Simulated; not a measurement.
**Calculated O-17 NMR of the central transition for Ba4CaTi5O15**

Cell: a computed structure from the Materials Project (it need not be an observed phase), atoms as given.

```cif
data_Ba4CaTi5O15
_symmetry_space_group_name_H-M 'P4/mmm'
_symmetry_Int_Tables_number 123
_cell_length_a 4.0090
_cell_length_b 4.0090
_cell_length_c 20.0382
_cell_angle_alpha 90.000
_cell_angle_beta 90.000
_cell_angle_gamma 90.000
loop_
_atom_site_label
_atom_site_type_symbol
_atom_site_symmetry_multiplicity
_atom_site_Wyckoff_symbol
_atom_site_fract_x
_atom_site_fract_y
_atom_site_fract_z
Ba1 Ba 2 g 0.0000 0.0000 0.1983
Ba2 Ba 2 g 0.0000 0.0000 0.4000
Ca Ca 1 a 0.0000 0.0000 0.0000
Ti6 Ti 2 h 0.5000 0.5000 0.0958
Ti7 Ti 2 h 0.5000 0.5000 0.2993
Ti8 Ti 1 d 0.5000 0.5000 0.5000
O11 O 1 c 0.5000 0.5000 0.0000
O12 O 2 h 0.5000 0.5000 0.1983
O13 O 2 h 0.5000 0.5000 0.3998
O16 O 4 i 0.5000 0.0000 0.0933
O17 O 4 i 0.5000 0.0000 0.2997
O18 O 2 e 0.5000 0.0000 0.5000
```

One atom of each set is listed.

The numbers come from a DFT calculation (r2SCAN, plane waves and PAW, scalar-relativistic, 500 eV cutoff, Γ-centred 5×5×1 k-points, Fermi–Dirac smearing 0.02 eV).

O-17 has I = 5/2 and Q = -25.58 mb (Pyykkö 2018); at 7.05 T its Larmor frequency is ν₀ = 40.7 MHz. Only the quadrupole interaction is simulated: positions count from each site's isotropic chemical shift, and J coupling is left out, as are shift anisotropy and dipolar coupling, which fast spinning averages.

**Question.** What does the O-17 spectrum (fast magic-angle spinning) show for each site?

**Answer.** 

| site | first shell | C_Q (MHz) | η | P_Q (MHz) | δ_QIS (ppm) | breadth (kHz) |
| --- | --- | --- | --- | --- | --- | --- |
| O11 | 2 Ti at 1.92 Å, angle 180°; also 4 Ca at 2.83 Å | -1.19 | 0.00 | 1.19 | -5.09 | 0.444 |
| O12 | 2 Ti at 2.02–2.05 Å, angle 180°; also 4 Ba at 2.83 Å | -1.80 | 0.00 | 1.80 | -11.7 | 1.02 |
| O13 | 2 Ti at 2.01–2.02 Å, angle 180°; also 4 Ba at 2.83 Å | -1.95 | 0.00 | 1.95 | -13.8 | 1.20 |
| O16 | 2 Ti at 2.01 Å, angle 177°; also 2 Ca at 2.74 Å, 2 Ba at 2.91 Å | -1.46 | 0.14 | 1.46 | -7.76 | 0.705 |
| O17 | 2 Ti at 2.00 Å, angle 179°; also 4 Ba at 2.84–2.85 Å | -1.80 | 0.07 | 1.80 | -11.8 | 1.05 |
| O18 | 2 Ti at 2.00 Å, angle 180°; also 4 Ba at 2.83 Å | -1.85 | 0.00 | 1.85 | -12.4 | 1.08 |

δ_QIS = −(ν_Q²/30ν₀²)[I(I+1) − 3/4](1 + η²/3) × 10⁶ ppm with ν_Q = 3|C_Q|/[2I(2I−1)]; it falls as 1/B₀² in ppm, and the breadth as 1/B₀ in kHz.

An axis of threefold or higher order runs through O11, O12 and O13, so V_zz lies along it and η is zero. At O16, O17 and O18 V_zz points along the line of its two bonds (within 1°) in each case.

At this cell the r2SCAN pressure is -5 GPa, so with r2SCAN the cell would shrink if it were relaxed. The entry's cell may itself be off. The largest force is 0.3 eV/Å, so the atoms aren't at the calculated equilibrium and relaxing them would move these values.

A run of the calculation behind this (25 atoms in its input) took 40 s of wall time on one thread of Intel Xeon Platinum 8375C (Ice Lake), with a peak memory of 1.4 GiB. Command: `dft run input.yaml --threads 1 --pin off --max-ram 2560MiB --backend cpu --events-out ev --progress --plain --runs-dir out`. The host was shared, so the time is rough. The program was a development build.
